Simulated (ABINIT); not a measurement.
**ScC: single point with PBE**

Crystal: ScC.

```
Sc C
1.0
     0.00000    2.34287    2.34287
     2.34287    0.00000    2.34287
     2.34287    2.34287    0.00000
Sc C
1 1
Direct
  0.00000 0.00000 0.00000
  0.50000 0.50000 0.50000
```

The cell comes from a database or a generator and needn't be the stable form of this composition.

* Program: ABINIT 10.8.3 (patched build)
* Task: single point
* Functional: PBE
* Potentials or basis: JTH PAW PBE v2.0
* Cutoff: 517 eV
* k mesh: 10 × 10 × 10
* Occupations: fermi-dirac, width 0.05 eV
* Spin: no spin polarisation

```json
{"Pressure": "-0.5 GPa", "Band gap on the k mesh": "none (metal or under the smearing width)", "Valence electrons inside the program's atomic spheres": "Sc 9.30; C 2.34"}
```

Levels at points of the mesh, in eV from the Fermi level:
| k point | band 5 | band 6 | band 7 | band 8 | band 9 | band 10 | band 11 | band 12 |
| --- | --- | --- | --- | --- | --- | --- | --- | --- |
| (0.00, 0.00, 0.00) | -10.29 | 2.11 | 2.11 | 2.11 | 3.07 | 3.07 | 3.07 | 4.12 |
| (0.50, 0.00, 0.00) | -7.74 | -3.65 | -0.96 | -0.96 | 5.24 | 5.24 | 5.84 | 8.01 |
| (0.50, 0.50, 0.00) | -8.56 | -1.77 | 0.80 | 0.84 | 0.84 | 5.10 | 5.87 | 5.87 |

It took 19 s on 1 thread of Arm Neoverse V1, on a shared host, peak memory 0.11 GiB.
